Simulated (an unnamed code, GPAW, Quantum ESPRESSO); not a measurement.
**YN: programs and potentials compared**

```
Y N
1.0
     0.00000    2.43850    2.43850
     2.43850    0.00000    2.43850
     2.43850    2.43850    0.00000
Y N
1 1
Cartesian
  0.0000 0.0000 0.0000
  2.4385 2.4385 2.4385
```

Alike in all runs: task single point; functional PBE0; k mesh 6 × 6 × 6; occupations fermi-dirac, width 0.05 eV; no spin polarisation; no spin-orbit coupling.

| program and potentials | plane-wave cutoff (eV) | notes | band gap (eV) |
| --- | --- | --- | --- |
| unnamed code, PAW datasets made for the crystal | 310 | - | 1.73 |
| Quantum ESPRESSO, SG15 PBE 1.2 | 1197 | potentials made for PBE | 1.72 |
| GPAW, GPAW PAW data sets (gpaw-data 1.2.1) | 600 | potentials made for PBE | 1.74 |

The band gap spans 1.72 (Quantum ESPRESSO, SG15 PBE 1.2) to 1.74 eV (GPAW, GPAW PAW data sets (gpaw-data 1.2.1)). The gap is indirect and read on the mesh alone.

Differences between rows come from potentials, basis sets and numerical settings, since the functional is the same but for its coding. Runs on potential files found faulty are left out.

The unnamed code was a development build. The version of Quantum ESPRESSO was 7.5.
